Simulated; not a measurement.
Debugging a breakdown of dispersion, smearing and cutoff terms of TiAl, space group P-6m2 (Python API).

`terms_tial.py`:
```python
"""Taking single terms out of the free energy of TiAl."""

import dft


def main() -> None:
    lattice = dft.Lattice.of(
        (2.867262, 0.0, 0.0),
        (-1.433631, 2.483122, 0.0),
        (0.0, 0.0, 4.678083),
    )
    sites = [
        ("Ti", (0.0, 0.0, 0.0)),
        ("Al", (1 / 3, 2 / 3, 0.5)),
    ]
    tial = dft.Crystal(lattice=lattice)
    for symbol, position in sites:
        tial = tial.atom(symbol, position)

    job = tial.calculation()
    job = job.kpoints(11, 11, 6)
    job = job.occupations("fermi_dirac", width=0.15)
    job = job.scf(tolerance=1e-08, max_iterations=90)
    job = job.spin("collinear", total=10, lock="hard")
    with_term = job.functional("pbesol", dispersion="d3bjatm").basis(340).cutoff_correction(590).run(threads=1).report
    without = job.functional("pbesol").basis(340).run(threads=1).report
    finer = job.functional("pbesol").basis(590).run(threads=1).report
    removed = dft.free_energy_without(with_term, dft.EnergyTerm.DISPERSION)
    print(f"dispersion term            {with_term['components']['e_disp']:.5f} eV")
    print(f"F less dispersion          {removed:.5f} eV, run without it {without['free_energy_ev']:.5f} eV")
    print(f"F less smearing term       {dft.free_energy_without(without, dft.EnergyTerm.SMEARING):.5f} eV")
    print(f"estimated gain to 590 eV   {with_term['cutoff_correction']['energy_ev']:.5f} eV, found {finer['free_energy_ev'] - without['free_energy_ev']:.5f} eV")


if __name__ == "__main__":
    main()
```

```console
$ python terms_tial.py
DeckWarning: basis.ecutwfc = 340 eV is below the records' recommended 420 eV, and the density's cutoff is lower with it unless basis.ecutrho_ratio is high enough to keep the records' density cutoff: compare with a run at a higher cutoff
DeckWarning: where an SCF of this run starts from atoms to list the orders of its open shells, Ti (site 0, from 0) starts with 2.00 μB on its 3d shell, in the place of the 5.00 μB that the deck gives [...]
DeckWarning: where an SCF of this run starts from atoms to list the orders of its open shells, Al (site 1, from 0) starts with 1.00 μB on its 3p shell, in the place of the 5.00 μB that the deck gives [...]
dispersion term            -0.83911 eV
F less dispersion          -2938.85846 eV, run without it -2938.85846 eV
F less smearing term       -2938.57896 eV
estimated gain to 590 eV   -0.03630 eV, found -0.03609 eV
```
(Warnings from the package without file and line, shortened.)

No error stopped it. What is wrong with the input all the same?

The fault: an unphysical total moment is held. The correction:

```diff
--- before
+++ after
@@ -23,3 +23,2 @@
     job = job.scf(tolerance=1e-08, max_iterations=90)
-    job = job.spin("collinear", total=10, lock="hard")
     with_term = job.functional("pbesol", dispersion="d3bjatm").basis(340).cutoff_correction(590).run(threads=1).report
```

With that change:

`python terms_tial.py` gives:
```text
DeckWarning: basis.ecutwfc = 340 eV is below the records' recommended 420 eV, and the density's cutoff is lower with it unless basis.ecutrho_ratio is high enough to keep the records' density cutoff: compare with a run at a higher cutoff
dispersion term            -0.83911 eV
F less dispersion          -2998.99854 eV, run without it -2998.99854 eV
F less smearing term       -2998.83667 eV
estimated gain to 590 eV   -0.02948 eV, found -0.02938 eV
```
(Warnings from the package without file and line.)

Reading the output:
- Absolute energies stand on the zero of these potentials, so only differences at equal settings mean something. A total without «per atom» is that of the cell as typed.
- The cutoff lies under the one recommended for these potentials in some of the runs.
- Dispersion corrections can be off by several per cent in the lattices of metals, and by several GPa in the pressure at a fixed cell.
- For a metal this k-point mesh is coarse: on a finer one energies can move by several to tens of meV an atom and pressures by half a GPa or more, differences at one mesh by less.
- The smearing is wide enough that free energy and stress hold a thermal part of the electrons.
- This cell is a computed structure, which may not be the phase found in nature.
- The whole script took 8 s on 1 thread of Arm Neoverse V1, on a shared host, peak memory 0.4 GiB.
